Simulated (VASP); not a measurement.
# MnI2 (P-3m1) in VASP: notebook, part 2 of 2

VASP 6.6.1.

### Step 3. Single point, r2SCAN, collinear spin, ferromagnetic start

Contents of INCAR:

```
SYSTEM = MnI2
PREC     = Accurate       ! precision mode
ENCUT    = 650            ! plane-wave cutoff, eV
EDIFF    = 1E-6           ! SCF threshold, eV
ISMEAR   = 0              ! smearing method
SIGMA    = 0.05           ! smearing width, eV
LREAL    = .FALSE.        ! projectors in reciprocal space
LASPH    = .TRUE.         ! aspherical terms in the spheres
NELM     = 100            ! most SCF steps
ALGO     = Normal         ! electronic algorithm
ISIF     = 2              ! what is computed and relaxed
LWAVE    = .FALSE.        ! write WAVECAR
LCHARG   = .FALSE.        ! write CHGCAR
ISPIN    = 2              ! spin polarisation
MAGMOM   = 0 0 4          ! initial moments
LORBIT   = 11             ! projections on sites
LMAXMIX  = 4              ! l up to which the mixer works
METAGGA  = R2SCAN         ! meta-GGA
LMIXTAU  = .TRUE.       
NBANDS   = 24             ! bands
ADDGRID  = .FALSE.
```

Contents of KPOINTS:

```
Automatic mesh
0
G
  3 3 2
  0 0 0
```

Contents of POSCAR:

```
MnI2
1.0
    4.1600000000      0.0000000000      0.0000000000
   -2.0800000000      3.6026656797      0.0000000000
    0.0000000000      0.0000000000      6.8200000000
I Mn
2 1
Direct
    0.6666666667      0.3333333333      0.7500000000
    0.3333333333      0.6666666667      0.2500000000
    0.0000000000      0.0000000000      0.0000000000
```

Potentials or basis: VASP PAW PBE potentials, release 64 (I, Mn_pv).

Launch:

```sh
$ cat potpaw_PBE.64/I/POTCAR potpaw_PBE.64/Mn_pv/POTCAR > POTCAR
$ mpirun -np 1 vasp_std > vasp.out
```

OUTCAR:

```text
SYSTEM = MnI2
   PREC = Accurate
   ENCUT = 650
   EDIFF = 1E-6
   ISMEAR = 0
   LREAL = .FALSE.
   LASPH = .TRUE.
   NELM = 100
   ISIF = 2
   ISPIN = 2
   LORBIT = 11
   METAGGA = R2SCAN

 Found      6 irreducible k-points:

 Following reciprocal coordinates:
            Coordinates               Weight
  0.000000  0.000000  0.000000      1.000000
  0.333333 -0.000000  0.000000      6.000000
  0.333333  0.333333  0.000000      2.000000
  0.000000  0.000000  0.500000      1.000000
  0.333333 -0.000000  0.500000      6.000000
  0.333333  0.333333  0.500000      2.000000
   k-points           NKPTS =      6   k-points in BZ     NKDIM =      6   number of bands    NBANDS=     24
   number of dos      NEDOS =    301   number of ions     NIONS =      3
   total plane-waves  NPLWV =  77760
   dimension x,y,z NGX =    36 NGY =   36 NGZ =   60
   dimension x,y,z NGXF=    72 NGYF=   72 NGZF=  120
   ions per type =               2   1
   NGX,Y,Z   is equivalent  to a cutoff of  14.39, 14.39, 14.63 a.u.
   NGXF,Y,Z  is equivalent  to a cutoff of  28.77, 28.77, 29.25 a.u.
 SYSTEM =  MnI2
   PREC   = accura    normal or accurate (medium, high low for compatibility)
   ISTART =      0    job   : 0-new  1-cont  2-samecut
   ICHARG =      2    charge: 1-file 2-atom 10-const
   ISPIN  =      2    spin polarized calculation?
   LNONCOLLINEAR =      F non collinear calculations
   LSORBIT =      F    spin-orbit coupling
   LASPH  =      T    aspherical Exc in radial PAW
   ENCUT  =  650.0 eV  47.77 Ry    6.91 a.u.   8.65  8.65 14.18*2*pi/ulx,y,z
   NELM   =    100;   NELMIN=  2; NELMDL= -5     # of ELM steps
   EDIFF  = 0.1E-05   stopping-criterion for ELM
[... 8 lines left out ...]
   TEBEG  =    0.0;   TEEND  =   0.0 temperature during run
   PSTRESS=    0.0 pullay stress
   NELECT =      27.0000    total number of electrons
   NUPDOWN=      -1.0000    fix difference up-down
   EMIN   =  10.00;   EMAX   =-10.00  energy-range for DOS
   EFERMI =   0.00;   METHOD = LEGACY
   ISMEAR =     0;   SIGMA  =   0.05  broadening in eV -4-tet -1-fermi 0-gaus
   EFERMI_NEDOS =   21; number of points for ismear=-14 and -15
   IALGO  =     38    algorithm
   IMIX   =      4    mixing-type and parameters
     AMIX     =   0.40;   BMIX     =  1.00
     AMIX_MAG =   1.60;   BMIX_MAG =  1.00
  volume/ion in A,a.u.               =      34.07       229.92
  Fermi-wavevector in a.u.,A,eV,Ry     =   1.050418  1.985002 15.012372  1.103378
[... 30 lines left out ...]
 cond. band min:       5.3604517713   @ k =   0.3333  -0.0000   0.0000
 fundamental gap:      2.2016903835
 Fermi energy:         3.4240153735

 spin component 1

 k-point     1 :       0.0000    0.0000    0.0000
  band No.  band energies     occupation
      1     -49.3936      1.00000
      2     -49.3924      1.00000
      3     -49.3923      1.00000
      4      -9.9586      1.00000
      5      -9.1995      1.00000
      6      -1.4683      1.00000
[... 151 lines left out ...]
     23      12.4414      0.00000
     24      12.4856      0.00000
 Fermi energy:         3.4240153735

 spin component 2

 k-point     1 :       0.0000    0.0000    0.0000
  band No.  band energies     occupation
      1     -43.1143      1.00000
      2     -43.1142      1.00000
      3     -43.1091      1.00000
      4      -9.8323      1.00000
      5      -9.0877      1.00000
      6      -0.9808      1.00000
[... 151 lines left out ...]
     23      12.7665      0.00000
     24      13.0366      0.00000

------------------------ aborting loop because EDIFF is reached ----------------------------------------

  FORCE on cell =-STRESS in cart. coord.  units (eV):
  Direction    XX          YY          ZZ          XY          YZ          ZX
  --------------------------------------------------------------------------------------
  -------------------------------------------------------------------------------------
  Total        0.1802548      0.1802548     -0.5223633      0.0000000      0.0000000      0.0000000
  in kB        2.8255023      2.8255023     -8.1880707      0.0000000      0.0000000      0.0000000
  external PRESSURE =      -0.8456887 kB  Pullay stress =       0.0000000 kB

 VOLUME and BASIS-vectors are now :
 -----------------------------------------------------------------------------
  energy-cutoff  :      650.00
  volume of cell :      102.21
      direct lattice vectors                 reciprocal lattice vectors
     4.160000000  0.000000000  0.000000000     0.240384615  0.138786122  0.000000000
    -2.080000000  3.602665680  0.000000000     0.000000000  0.277572245  0.000000000
     0.000000000  0.000000000  6.820000000     0.000000000  0.000000000  0.146627566

 POSITION                                       TOTAL-FORCE (eV/Angst)
 -----------------------------------------------------------------------------------
      2.08000      1.20089      5.11500        -0.000000      0.000000      0.369011
     -0.00000      2.40178      1.70500         0.000000     -0.000000     -0.369011
      0.00000      0.00000      0.00000         0.000000      0.000000      0.000000
 -----------------------------------------------------------------------------------
    total drift:                               -0.000000     -0.000000     -0.000000

  FREE ENERGIE OF THE ION-ELECTRON SYSTEM (eV)
  ---------------------------------------------------
  free  energy   TOTEN  =       -66.2961076390 eV

  energy  without entropy=      -66.2961076390  energy(sigma->0) =      -66.29610764

 total charge

# of ion       s       p       d       tot
------------------------------------------
    1        1.506   2.848   0.016   4.369
    2        1.506   2.848   0.016   4.369
    3        0.200   6.126   4.883  11.209
--------------------------------------------------
tot          3.212  11.821   4.914  19.948

 magnetization (x)

# of ion       s       p       d       tot
------------------------------------------
    1        0.008   0.066   0.003   0.078
    2        0.008   0.066   0.003   0.078
    3        0.040   0.025   4.434   4.498
--------------------------------------------------
tot          0.056   0.157   4.441   4.654
```

stdout:

```text
POSCAR found type information on POSCAR I Mn
 POSCAR found :  2 types and       3 ions
 scaLAPACK will be used
 -----------------------------------------------------------------------------
|                                                                             |
|                                                                             |
|     You enforced a specific xc type in the INCAR file but a different       |
|     I HOPE YOU KNOW WHAT YOU ARE DOING!                                     |
|                                                                             |
 -----------------------------------------------------------------------------

 LDA part: xc-table for (None), standard interpolation
 POSCAR, INCAR and KPOINTS ok, starting setup
 FFT: planning ... GRIDC
 FFT: planning ... GRID_SOFT
 FFT: planning ... GRID
 WAVECAR not read
 entering main loop
```

These settings aren't checked as converged: the numbers below hold their error.

Results:

| Quantity | Value |
| --- | --- |
| Free energy | -66.2961 eV |
| Pressure | -0.1 GPa |
| Largest force | 0.369 eV/Å |
| Band gap on the k mesh | 2.20 eV, indirect (least direct gap 2.34 eV) |
| Net moment | 5.00 μB per cell |
| Site moments | I +0.08; Mn +4.50 μB |
| Valence electrons inside the program's atomic spheres | I 4.37; Mn 11.21 |

Caveat: the k mesh is coarse (spacing up to 0.58 Å⁻¹), so the values aren't converged; the PAW data sets were made with another functional, which shifts forces and pressure a little; spin-orbit coupling is left out, which moves the levels of the heavy elements; an odd mesh through Γ misses points on the zone boundary, where band edges often lie; the cell's inner coordinates are idealised or old, which leaves forces on the atoms.

### Step 4. Single point, r2SCAN, collinear spin, ferromagnetic start

Edit INCAR of step 3 so:

```diff
@@ -2,3 +2,3 @@
 PREC     = Accurate       ! precision mode
-ENCUT    = 650            ! plane-wave cutoff, eV
+ENCUT    = 460            ! plane-wave cutoff, eV
 EDIFF    = 1E-6           ! SCF threshold, eV
```

Contents of KPOINTS:

```
Automatic mesh
0
G
  4 4 2
  0 0 0
```

POSCAR is that of step 3.

Launch:

```sh
$ cat potpaw_PBE.64/I/POTCAR potpaw_PBE.64/Mn_pv/POTCAR > POTCAR
$ mpirun -np 1 vasp_std > vasp.out
```

These settings aren't checked as converged: the numbers below hold their error.

What came out:

```yaml
Free_energy: -66.3793 eV
Pressure: -0.5 GPa
Largest_force: 0.355 eV/Å
Band_gap_on_the_k_mesh: 2.10 eV, indirect (least direct gap 2.26 eV)
Net_moment: 5.00 μB per cell
Site_moments: I +0.07; Mn +4.50 μB
Valence_electrons_inside_the_program's_atomic_spheres: I 4.36; Mn 11.21
```

Caveat: the k mesh is coarse (spacing up to 0.46 Å⁻¹), so the values aren't converged; the PAW data sets were made with another functional, which shifts forces and pressure a little; spin-orbit coupling is left out, which moves the levels of the heavy elements; the cell's inner coordinates are idealised or old, which leaves forces on the atoms.

### Step 5. Single point, r2SCAN, collinear spin, ferromagnetic start

Edit INCAR of step 4 so:

```diff
@@ -5,3 +5,3 @@
 ISMEAR   = 0              ! smearing method
-SIGMA    = 0.05           ! smearing width, eV
+SIGMA    = 0.5            ! smearing width, eV
 LREAL    = .FALSE.        ! projectors in reciprocal space
```

KPOINTS is that of step 4.

POSCAR is that of step 4.

Launch:

```sh
$ cat potpaw_PBE.64/I/POTCAR potpaw_PBE.64/Mn_pv/POTCAR > POTCAR
$ mpirun -np 1 vasp_std > vasp.out
```

The run converged, but some of its settings lie outside the range that counts as converged, so its numbers aren't taken as properties of the crystal.

What came out:

```
Free energy                                           : -66.3794 eV
Pressure                                              : -0.5 GPa
Largest force                                         : 0.355 eV/Å
Band gap on the k mesh                                : 2.10 eV, indirect (least direct gap 2.26 eV)
Net moment                                            : 5.00 μB per cell
Site moments                                          : I +0.07; Mn +4.50 μB
Valence electrons inside the program's atomic spheres : I 4.36; Mn 11.21
```

Caveat: the k mesh is coarse (spacing up to 0.46 Å⁻¹), so the values aren't converged; the PAW data sets were made with another functional, which shifts forces and pressure a little; spin-orbit coupling is left out, which moves the levels of the heavy elements; the cell's inner coordinates are idealised or old, which leaves forces on the atoms.
